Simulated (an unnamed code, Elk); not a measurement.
Core levels of Y

```
CELL_PARAMETERS angstrom
0.00000 2.55199 2.55199
2.55199 0.00000 2.55199
2.55199 2.55199 0.00000
ATOMIC_POSITIONS crystal
Y 0.00000 0.00000 0.00000
```

The cell is the one relaxed in the Materials Project (mp-9), not relaxed further here; entries there can be hypothetical.

Spin polarisation is left out, and whether a magnetic state lies lower isn't shown here.

All numbers below come from DFT, PBE, all-electron APW+lo, Dirac cores, scalar-relativistic bands (Elk 11.2.3 with local patches).

Settings: a Γ-centred 10×10×10 k mesh, Fermi–Dirac smearing of 0.0544 eV, R·Kmax = 8 on the mean sphere radius, lmax = 10, no spin polarisation; the unnamed code's LAPW agrees with Elk's plain run of this crystal in finding no gap (where the two part, Elk's levels and gaps are left out).

Levels are Kohn–Sham eigenvalues in eV below the Fermi level. Cores are solved by the Dirac equation on point nuclei, without Breit or QED terms; the bands are scalar-relativistic. These are initial-state values: measured binding energies are usually larger (except deep s levels of the heaviest atoms), while splittings and shifts carry over better.

Y (sphere radius 2.60 bohr, 36.77 e inside): 1s 16855.1, 2s 2304.8, 2p1/2 2103.4, 2p3/2 2026.6, 3s 363.39, 3p1/2 289.31, 3p3/2 277.31, 3d3/2 147.00, 3d5/2 144.86

Q: What are the spin–orbit splittings of the core shells of Y?

A: 2p 76.8 eV, 3p 12.0 eV, 3d 2.1 eV.

Shifts from these values (positive: deeper below the Fermi level) under changes of the run:

```json
{"change": "functional revPBE", "Y 1s (eV)": "+0.93", "Y 3d5/2 (eV)": "0.00"}
{"change": "volume scaled by 0.98", "Y 1s (eV)": "-0.07", "Y 3d5/2 (eV)": "-0.07"}
{"change": "volume scaled by 1.02", "Y 1s (eV)": "+0.07", "Y 3d5/2 (eV)": "+0.07"}
{"change": "functional PBEsol", "Y 1s (eV)": "-11.44", "Y 3d5/2 (eV)": "-0.04"}
```

Wall time: unnamed code, 4.7 s, on one thread (processor not recorded). Time covers all that its run computed. The unnamed code was a development build.
